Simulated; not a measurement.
# Forms of CaBi2: one energy to predict

All numbers below come from DFT PBE, scalar-relativistic, plane waves, PAW. All cells share a 420 eV cutoff and Γ-centred k meshes spaced at most about 0.3 Å⁻¹ (about 0.25 or finer for metals, 2π included). No spin polarisation.

Temperature and zero-point effects are left out. Rows are sorted by volume; energies count from the lowest form computed. Coordination counts all near atoms (those within 1.25 times the shortest distance at each site; a plus sign parts nearer from farther groups; a slash parts the counts of unlike sites).

```csv
row,form,source,atoms,coordination,V (Å³/atom),gap on mesh (eV),ΔE (meV/atom)
1,P6_422,invented,9,"Ca 10+4, Bi 10+2",31.2,0,?
2,Cmcm,"Materials Project, matches COD",6,"Ca 10+2, Bi 6+4/12",31.6,0,0
3,I4/mmm,invented,3,"Ca 8, Bi 6",36.6,0,241
4,Immm,invented,3,"Ca 8, Bi 6",36.8,0,239
5,F-43m,invented,3,"Ca 4+6, Bi 8/4+6",38.1,0,260
```

The cell of row 1:

```yaml
crystal:
  lattice:
    - [6.13360, 0.00000, 0.00000]
    - [-3.06680, 5.31186, 0.00000]
    - [0.00000, 0.00000, 8.60486]
  atoms:
    - { symbol: Ca, position: [0.50000, 0.00000, 0.00000] }
    - { symbol: Ca, position: [0.00000, 0.50000, 0.33333] }
    - { symbol: Ca, position: [0.50000, 0.50000, 0.66667] }
    - { symbol: Bi, position: [0.16889, 0.33779, 0.00000] }
    - { symbol: Bi, position: [0.66221, 0.83111, 0.33333] }
    - { symbol: Bi, position: [0.16889, 0.83111, 0.66667] }
    - { symbol: Bi, position: [0.33779, 0.16889, 0.33333] }
    - { symbol: Bi, position: [0.83111, 0.66221, 0.00000] }
    - { symbol: Bi, position: [0.83111, 0.16889, 0.66667] }
```

Task: How far above the lowest form does the open row lie?

Result: 86 meV/atom, which puts it above row 2 and below row 4. Counting all near atoms, row 1 has Ca 10+4, Bi 10+2 and the lowest form (row 2) has Ca 10+2, Bi 6+4/12.

The lowest form is a structure that the Crystallography Open Database (COD) lists.

These runs have no spin–orbit coupling, which can matter for Bi. Cells relaxed within their symmetry can be saddle points. Some types were kept out of the candidates beforehand, so the set may lack a known form.
